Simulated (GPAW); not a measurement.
# CuS (P3m1) in GPAW: relaxation of the atoms with PBE

Aim: the relaxation of the atoms of CuS with PBE.

Program: GPAW 26.7.0. These are calculated values, not measurements. Logs are shortened: lines on timing, memory, paths and dates and some standing lists are left out, and cuts for length are marked. The log counts tension as positive stress, the text compression.

**1. The cell of the first run**

Symmetry: P3m1, No. 156, trigonal system. The conventional cell has a = 3.623 Å, b = 3.623 Å, c = 5.214 Å, α = 90.00°, β = 90.00°, γ = 120.00°. Cu (site symmetry 3m) is surrounded by 3 S at 2.15 Å. S (site symmetry 3m) is surrounded by 3 Cu at 2.15 Å.

Measurements of this composition are mostly on another form, of space group No. 194.

**2. Relaxation of the atoms, PBE (strain = -0.02)**

The input, run.py:

```python
from ase.io import read, write
from ase.optimize import BFGS
from gpaw import GPAW, PW

atoms = read('CuS.xyz')

calc = GPAW(mode=PW(600),
            xc='PBE',
            kpts={'size': (9, 9, 5), 'gamma': True},
            occupations={'name': 'fermi-dirac', 'width': 0.05},
            nbands=19,
            convergence={'density': 1e-05, 'forces': 0.0001},
            maxiter=150,
            txt='gpaw.txt')
atoms.calc = calc
opt = BFGS(atoms, trajectory='relax.traj', logfile='-')
done = opt.run(fmax=0.02, steps=60)
calc.write('gs.gpw')
write('result.traj', atoms)
print('Converged:', done)
print('Cell:', atoms.cell.cellpar().round(4))
print('Volume:', round(atoms.get_volume(), 4))
print(atoms.get_scaled_positions().round(5))
```

The input, CuS.xyz:

```xyz
2
Lattice="3.6230013332 0.0000000000 0.0000000000 -1.8115006666 3.1376111925 0.0000000000 0.0000000000 0.0000000000 5.2139488800" Properties=species:S:1:pos:R:3 pbc="T T T"
Cu    -0.0000000002      2.0917407951      5.1316414830
S      1.8115006668      1.0458703974      4.6489966631
```

Potentials or basis: GPAW PAW data sets (gpaw-data 1.2.1), pw.

On the command line:

```
OMP_NUM_THREADS=1 python run.py
```

gpaw.txt:

```text
__  _  _
 | _ |_)|_||  |
 |__||  | ||/\| - 26.7.0

Input parameters:
  mode=PW(ecut=600.0),
  convergence={'density': 1e-05, 'forces': 0.0001},
  kpts=MonkhorstPack(size=(9, 9, 5), gamma=True),
  maxiter=150,
  nbands=19,
  occupations=Occupations(name='fermi-dirac', width=0.05),
  xc=XC(name='PBE')

Diagonalizing LCAO Hamiltonian
Converting LCAO to pw mode

        Cu
           S

Atoms  # Å, Bohr magnetons
|   | symbol |         x |        y |        z |    initial magnetic moments |
|---|--------|-----------|----------|----------|-----------------------------|
| 0 |     Cu | -0.000000 | 2.091741 | 5.131641 | ( 0.0000,  0.0000,  0.0000) |
| 1 |      S |  1.811501 | 1.045870 | 4.648997 | ( 0.0000,  0.0000,  0.0000) |

Unit cell  # Å
| periodic |         x |        y |        z |  lengths |     angles |
|----------|-----------|----------|----------|----------|------------|
|      yes |  3.623001 | 0.000000 | 0.000000 | 3.623001 |  90.000000 |
|      yes | -1.811501 | 3.137611 | 0.000000 | 3.623001 |  90.000000 |
|      yes |  0.000000 | 0.000000 | 5.213949 | 5.213949 | 120.000000 |

Number of symmetries: 6
Symmetry operations  # r_c * U_cc + t_c -> r_c
|   | kind |            matrix            |
|---|------|------------------------------|
| 0 |  σ   |  1, 1, 0,  0,-1, 0,  0, 0, 1 |
| 1 |  E   |  1, 0, 0,  0, 1, 0,  0, 0, 1 |
| 2 |  C3  |  0, 1, 0, -1,-1, 0,  0, 0, 1 |
| 3 |  σ   |  0,-1, 0, -1, 0, 0,  0, 0, 1 |
| 4 |  σ   | -1, 0, 0,  1, 1, 0,  0, 0, 1 |
| 5 |  C3  | -1,-1, 0,  1, 0, 0,  0, 0, 1 |

BZ-sampling:
  Number of BZ points: 405
  Number of IBZ points: 50

  Monkhorst-Pack size: [9, 9, 5]
  Monkhorst-Pack shift: [0, 0, 0]

K-points  # in reciprocal-cell coordinates
|     |                                coordinates |     weight |
|-----|--------------------------------------------|------------|
|   0 | (  0.00000000,   0.00000000,   0.00000000) | 0.00246914 |
|   1 | (  0.00000000,   0.00000000,   0.20000000) | 0.00493827 |
|   2 | (  0.00000000,   0.00000000,   0.40000000) | 0.00493827 |
|   3 | (  0.11111111,   0.00000000,  -0.40000000) | 0.01481481 |
|   4 | (  0.11111111,   0.00000000,  -0.20000000) | 0.01481481 |
|   5 | (  0.11111111,   0.00000000,   0.00000000) | 0.01481481 |
|   6 | (  0.11111111,   0.00000000,   0.20000000) | 0.01481481 |
|   7 | (  0.11111111,   0.00000000,   0.40000000) | 0.01481481 |
|   8 | (  0.22222222,  -0.11111111,   0.00000000) | 0.01481481 |
|   9 | (  0.22222222,  -0.11111111,   0.20000000) | 0.02962963 |
| ... |                                            |            |
|  49 | (  0.44444444,   0.44444444,   0.40000000) | 0.02962963 |

Plane wave coefficients: 1998
Cutoff: 600.0 eV

Spin-components: 1 (collinear spins)
Bands:           19
Projectors:      11
Spin-degeneracy: 2
Datatype:        complex128

Parallelization:
  kpt:    1
  domain: 1
  band:   1

Density:
  Valence electrons: 17.0
  Components: 1
  Grid points: [21 21 30]
  Charge: 0.0  # |e|

Potential:
  Grid points: [21 21 30]

species:
  Cu:
    name:    Copper
    Z:       29.0
    valence: 11
    core:    18
    charge:  0.0  # [|e|]
    compensation charges:
      type: gauss
      rc: 0.33  # [Å]
      lmax: 2
    cutoffs:
      filter: 2.06  # [Å]
      core: 2.43  # [Å]
    projectors
    | kind |    occ | energy [eV] | rcut [Å] |
    |------|--------|-------------|----------|
    |   4s |  1.000 |      -4.609 |    1.164 |
    |   4p |  0.000 |      -0.698 |    1.164 |
    |   3d | 10.000 |      -5.039 |    1.058 |
    |    s |        |      22.603 |    1.164 |
    |    p |        |      26.513 |    1.164 |
    |    d |        |      22.172 |    1.058 |

    Using partial waves for Cu as LCAO basis

  S:
    name:    Sulfur
    Z:       16.0
    valence: 6
    core:    10
    charge:  0.0  # [|e|]
    compensation charges:
      type: gauss
      rc: 0.24  # [Å]
      lmax: 2
    cutoffs:
      filter: 1.77  # [Å]
      core: 1.66  # [Å]
    projectors
    | kind |    occ | energy [eV] | rcut [Å] |
    |------|--------|-------------|----------|
    |   3s |  2.000 |     -17.254 |    0.974 |
    |   3p |  4.000 |      -7.008 |    0.979 |
    |    s |        |       9.957 |    0.974 |
    |    p |        |      20.203 |    0.979 |
    |    d |        |       0.000 |    0.900 |

    Using partial waves for S as LCAO basis

Reference energy: -55879.071739  # eV

eigensolver:
  PPCG
  Converge bands: occupied
  niter=2

density mixing:
  MSR1-Mixer
  Pratt-step length: 0.05
  Maximum mixing coefficient: 0.75
  Old densities: 10
  SVD Regularization: 0.005
  Good broyden scale: 1.0
  Trust region scale: 1.0
  Backstep threshold: 4.0
  History deletion threshold: 6.0
  Fourier metric: weight=20.0, sigma=0.015

occupation numbers:
  Fermi-Dirac:
    width: 0.0500  # eV

poisson solver:
  ecut: 4800.0  # eV

xc functional:
  name: PBE with 2 nearest neighbor stencil

convergence criteria:
- Maximum integral of absolute [dens]ity change: 1e-05 electrons / valence electron
- Maximum change in the atomic [forces] across last 2 cycles: 0.0001 eV/Ang OR
Maximum error relative to the maximum force is below inf
- Maximum [total energy] change in last 3 cyles: 0.0005 eV / valence electron
- Maximum integral of absolute [eigenst]ate change: 4e-08 eV^2 / valence electron
maximum number of iterations: 150

SCF iterations
|iter     | |      energy | eigst |  dens |force |
|---------|-|-------------|-------|-------|------|
|iter:   1| |   -9.592335 | +0.41 |       |      |
|iter:   2| |   -8.608474 | -1.31 | -0.89 |      |
|iter:   3| |   -7.568417 | -1.17 | -1.01 |      |
|iter:   4| |   -7.546518 | -3.07 | -1.52 |      |
|iter:   5| |   -7.531127 | -3.14 | -1.66 |      |
|iter:   6| |   -7.530450 | -4.13 | -2.28 |      |
|iter:   7| |   -7.530395c| -5.36 | -2.95 |      |
|iter:   8| |   -7.530420c| -6.37 | -3.58 |      |
|iter:   9| |   -7.530417c| -7.25 | -4.06 |      |
|iter:  10| |   -7.530417c| -8.03c| -4.52 |      |
|iter:  11| |   -7.530417c| -8.57c| -5.28c|      |
|iter:  12| |   -7.530417c| -9.13c| -5.72c|-4.50c|

Converged in 12 steps
Energy contributions relative to reference atoms: (reference = -55879.071739)

Energy contributions:
  Kinetic:          -5.322022
  Coulomb:           2.254971
  Zero:              0.141842
  External:          0.000000
  Xc:               -4.589794
  Entropy:          -0.030826
  Spinorbit:         0.000000
  ----------------------------
  Free energy:      -7.545830
  Extrapolated:     -7.530417

dipole moment: (-0.086696, 0.050054, 16.103600)  # |e|*Ang
[... 88 lines left out ...]
|------------|---------------|-----------|
|          0 |       -12.605 |     2.000 |
|          1 |        -4.028 |     2.000 |
|          2 |        -4.028 |     2.000 |
|          3 |        -2.724 |     2.000 |
|          4 |        -2.001 |     2.000 |
|          5 |        -2.001 |     2.000 |
|          6 |        -1.007 |     2.000 |
|          7 |         1.724 |     0.000 |
|          8 |         1.724 |     0.000 |
|          9 |         3.604 |     0.000 |
|         10 |         6.431 |     0.000 |
|         11 |         8.464 |     0.000 |
|         12 |         8.464 |     0.000 |
|         13 |         9.959 |     0.000 |
|         14 |        13.478 |     0.000 |
|        ... |               |           |
|         18 |        18.644 |     0.000 |

No gap
No difference between direct/indirect transitions

Forces  # eV/Ang
|       x |       y |        z |
|---------|---------|----------|
| 0.00000 | 0.00000 |  0.11152 |  # Cu   0
| 0.00000 | 0.00000 | -0.11176 |  # S    1

        Cu
           S

Atoms  # Å, Bohr magnetons
|   | symbol |         x |        y |        z |    initial magnetic moments |
|---|--------|-----------|----------|----------|-----------------------------|
| 0 |     Cu | -0.000000 | 2.091741 | 5.332805 | ( 0.0000,  0.0000,  0.0000) |
| 1 |      S |  1.811501 | 1.045870 | 4.447405 | ( 0.0000,  0.0000,  0.0000) |

Unit cell  # Å
| periodic |         x |        y |        z |  lengths |     angles |
|----------|-----------|----------|----------|----------|------------|
|      yes |  3.623001 | 0.000000 | 0.000000 | 3.623001 |  90.000000 |
|      yes | -1.811501 | 3.137611 | 0.000000 | 3.623001 |  90.000000 |
|      yes |  0.000000 | 0.000000 | 5.213949 | 5.213949 | 120.000000 |
[... 135 lines left out ...]
|------------|---------------|-----------|
|          0 |       -12.564 |     2.000 |
|          1 |        -3.961 |     2.000 |
|          2 |        -3.961 |     2.000 |
|          3 |        -2.748 |     2.000 |
|          4 |        -1.986 |     2.000 |
|          5 |        -1.986 |     2.000 |
|          6 |        -0.957 |     2.000 |
|          7 |         1.711 |     0.000 |
|          8 |         1.711 |     0.000 |
|          9 |         3.544 |     0.000 |
|         10 |         6.421 |     0.000 |
|         11 |         8.497 |     0.000 |
|         12 |         8.497 |     0.000 |
|         13 |         9.994 |     0.000 |
|         14 |        13.495 |     0.000 |
|        ... |               |           |
|         18 |        18.689 |     0.000 |

No gap
No difference between direct/indirect transitions

Forces  # eV/Ang
|        x |        y |        z |
|----------|----------|----------|
|  0.00000 | -0.00000 |  0.09796 |  # Cu   0
| -0.00000 |  0.00000 | -0.09801 |  # S    1

        Cu
           S

Atoms  # Å, Bohr magnetons
|   | symbol |         x |        y |        z |    initial magnetic moments |
|---|--------|-----------|----------|----------|-----------------------------|
| 0 |     Cu | -0.000000 | 2.091741 | 5.165915 | ( 0.0000,  0.0000,  0.0000) |
| 1 |      S |  1.811501 | 1.045870 | 4.614649 | ( 0.0000,  0.0000,  0.0000) |

Unit cell  # Å
| periodic |         x |        y |        z |  lengths |     angles |
|----------|-----------|----------|----------|----------|------------|
|      yes |  3.623001 | 0.000000 | 0.000000 | 3.623001 |  90.000000 |
|      yes | -1.811501 | 3.137611 | 0.000000 | 3.623001 |  90.000000 |
|      yes |  0.000000 | 0.000000 | 5.213949 | 5.213949 | 120.000000 |
[... 183 lines left out ...]
SCF iterations
|iter     | |      energy | eigst |  dens |force |
|---------|-|-------------|-------|-------|------|
|iter:   1| |   -7.543283c| -2.94 |       |      |
|iter:   2| |   -7.543191c| -4.76 | -2.76 |      |
|iter:   3| |   -7.542762c| -4.91 | -2.81 |      |
|iter:   4| |   -7.542679c| -5.76 | -3.30 |      |
|iter:   5| |   -7.542680c| -6.94 | -3.75 |      |
|iter:   6| |   -7.542677c| -7.06 | -4.09 |      |
|iter:   7| |   -7.542681c| -7.65c| -4.25 |      |
|iter:   8| |   -7.542683c| -7.47c| -4.66 |      |
|iter:   9| |   -7.542683c| -8.74c| -5.31c|-1.21 |
|iter:  10| |   -7.542683c| -9.45c| -5.71c|-3.84 |
|iter:  11| |   -7.542683c|-10.10c| -6.47c|-4.65c|

Converged in 11 steps
Energy contributions relative to reference atoms: (reference = -55879.071739)

Energy contributions:
  Kinetic:          -6.612102
  Coulomb:           3.250330
  Zero:              0.144572
  External:          0.000000
  Xc:               -4.314705
  Entropy:          -0.021556
  Spinorbit:         0.000000
  ----------------------------
  Free energy:      -7.553461
  Extrapolated:     -7.542683

dipole moment: (-0.089523, 0.051686, 16.006997)  # |e|*Ang

Fermi level: 0.299
Eigenvalues  # (at kpt = [0.000, 0.000, 0.000])
| band index |      eig [eV] | occ [0-2] |
|------------|---------------|-----------|
|          0 |       -12.491 |     2.000 |
|          1 |        -3.832 |     2.000 |
|          2 |        -3.832 |     2.000 |
|          3 |        -2.777 |     2.000 |
|          4 |        -1.947 |     2.000 |
|          5 |        -1.947 |     2.000 |
|          6 |        -0.886 |     2.000 |
|          7 |         1.699 |     0.000 |
|          8 |         1.699 |     0.000 |
|          9 |         3.439 |     0.000 |
|         10 |         6.415 |     0.000 |
|         11 |         8.564 |     0.000 |
|         12 |         8.564 |     0.000 |
|         13 |        10.046 |     0.000 |
|         14 |        13.520 |     0.000 |
|        ... |               |           |
|         18 |        18.561 |     0.000 |

No gap
No difference between direct/indirect transitions

Forces  # eV/Ang
|        x |       y |        z |
|----------|---------|----------|
|  0.00000 | 0.00000 |  0.00767 |  # Cu   0
| -0.00000 | 0.00000 | -0.00771 |  # S    1

# Writing to gs.gpw (mode='')
```

Run time: 4.4 min. Hardware: 1 thread of Arm Neoverse V1, shared host; peak memory 0.19 GiB.

Results:

```yaml
Free_energy: -7.5535 eV
Energy_gained_by_relaxing: 6.1 meV/atom
Ionic_steps: 7
Largest_force_after_relaxing: 0.008 eV/Å
Band_gap_on_the_k_mesh: none (metal or under the smearing width)
```

Forces on the atoms (eV/Å):
```
Cu   0.000  0.000  0.008
S    0.000  0.000 -0.008
```

Step by step:
| step | energy change (eV) | largest force (eV/Å) |
| --- | --- | --- |
| 1 | 0.0000 | 0.1114 |
| 2 | -0.0005 | 0.1118 |
| 3 | 0.1456 | 1.1202 |
| 4 | -0.0060 | 0.0980 |
| 5 | -0.0100 | 0.0621 |
| 6 | -0.0126 | 0.0536 |
| 7 | -0.0123 | 0.0077 |

Final structure:
```
Cu S
1.0
     3.62300    0.00000    0.00000
    -1.81150    3.13761    0.00000
     0.00000    0.00000    5.21395
Cu S
1 1
Direct
  0.33333 0.66667 0.99338
  0.66667 0.33333 0.88246
```

Levels at points of the mesh, in eV from the Fermi level:
| k point | band 4 | band 5 | band 6 | band 7 | band 8 | band 9 | band 10 | band 11 | band 12 | band 13 |
| --- | --- | --- | --- | --- | --- | --- | --- | --- | --- | --- |
| (0.00, 0.00, 0.00) | -3.08 | -2.25 | -2.25 | -1.18 | 1.40 | 1.40 | 3.14 | 6.12 | 8.27 | 8.27 |

Caveat: the density grid can change from cell to cell, which puts small steps into energies and stress; the real-space grid changes only in steps as the cell moves; the run has no spin polarisation.
